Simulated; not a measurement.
**Sc₂Co: pressure against volume**

Sc₂Co, I4/mcm, a = 6.302 Å, c = 5.632 Å. The structure is a COD entry; whether it is the stable form wasn't checked. The program: PBE, PAW, 420 eV, Γ-centred 8×8×8 mesh on 6 atoms, Gaussian smearing 0.10 eV; no spin polarisation. Shape and atoms are relaxed at each volume; pressure is positive in compression.

```tsv
V (Å³/atom)	P (GPa)
16.403	13.87
16.962	9.62
17.521	5.94
18.080	?
18.640	-0.03
19.199	-2.44
19.758	-4.52
20.504	-6.86
```

Task: Take V0 = 18.640 Å³/atom, count pressures from its P0 = -0.03 GPa, fit the third-order Birch–Murnaghan form to the other rows, and predict the missing pressure.

Result: With the Eulerian strain f = ½[(V0/V)^(2/3) − 1] and y = (P − P0)/[3f(1 + 2f)^(5/2)], the form is the line y = B0 + 1.5 B0 (B0′ − 4) f. Rows (f, y): 0.04448, 84.2; 0.03245, 84.7; 0.02107, 85.2; -0.00975, 86.6; -0.01904, 86.6; -0.03078, 86.7. Means f = 0.006405, y = 85.667; Σ(Δf)² = 0.004634, ΣΔfΔy = -0.1651; the slope is their ratio. y = 85.89 − 35.63 f GPa, so B0 = 85.9 GPa and B0′ = 4 + 2 × (-35.63)/(3 × 85.89) = 3.72. At V = 18.080, f = 0.01027, y = 85.52 and P = 2.74 GPa. The run gave 2.74 GPa, the same to the digits shown.

Spin polarisation was left out, and a magnetic state may lie lower.

Cost: 8 runs of about 11 core-minutes in all, on Intel Xeon Platinum 8488C (Sapphire Rapids) (shared hosts).